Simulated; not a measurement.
## Calculated ³⁹K NMR of the central transition for K₃ZnH₅

Cell: a computed structure from the Materials Project (it need not be an observed phase), atoms as given.

Space group I4/mcm (No. 140); a = 7.4675, c = 11.1121 Å.

| site | Wyckoff | site symmetry | x | y | z |
| --- | --- | --- | --- | --- | --- |
| K1 | 8h | m.2m | 0.6797 | 0.1797 | 0.0000 |
| K5 | 4a | 422 | 0.0000 | 0.0000 | 0.2500 |
| Zn | 4b | -42m | 0.5000 | 0.0000 | 0.2500 |
| H9 | 16l | ..m | 0.6249 | 0.1249 | 0.3382 |
| H17 | 4c | 4/m.. | 0.0000 | 0.0000 | 0.5000 |

One atom of each set is listed; the run and its k-mesh use a cell of 18 atoms with edges of 7.66, 7.66, 7.66 Å.

Method: Kohn–Sham DFT, r2SCAN, plane waves and PAW, scalar-relativistic, 500 eV cutoff, Γ-centred 5×5×5 k-points, Fermi–Dirac smearing 0.02 eV.

³⁹K has I = 3/2 and Q = 60.30 mb (Pyykkö 2018); at 14.1 T its Larmor frequency is ν₀ = 28.0 MHz. Only the quadrupole interaction is simulated: positions count from each site's isotropic chemical shift, and J coupling is left out, as are shift anisotropy and dipolar coupling, which fast spinning averages.

Simulated pattern of one K site (fast magic-angle spinning, Gaussian broadening 0.5 kHz):

```tsv
offset (kHz)	height
-10.96	0
-10.50	4
-10.04	8
-9.58	8
-9.12	8
-8.66	9
-8.20	9
-7.74	10
-7.28	27
-6.82	51
-6.36	76
-5.90	85
-5.44	66
-4.98	59
-4.52	57
-4.06	57
-3.60	60
-3.14	65
-2.68	80
-2.22	100
-1.76	80
-1.30	61
-0.84	23
-0.38	1
```

(1) Which |C_Q| and η does the pattern imply?

Results:

(1) The pattern spans 9.63 kHz before broadening and its centre of gravity is at -4.25 kHz, which fixes P_Q; the places of the horns and steps fix η. That gives P_Q = 2.18 MHz, |C_Q| = 2.17 MHz and η = 0.22, the values that the calculation gives site K1 (8 H at 2.74–2.93 Å). The other sites have |C_Q| = 2.40 MHz. The sign of C_Q can't be read from the pattern.

Run time: the run behind this (18 atoms in its input) took 58 s of wall time on one thread of Intel Xeon Platinum 8259CL (Skylake/Cascade Lake). The command was `dft run input.yaml --threads 1 --pin off --max-ram 2560MiB --backend cpu --events-out ev --progress --plain --runs-dir out`. The host was shared with other jobs. The program was a development build.
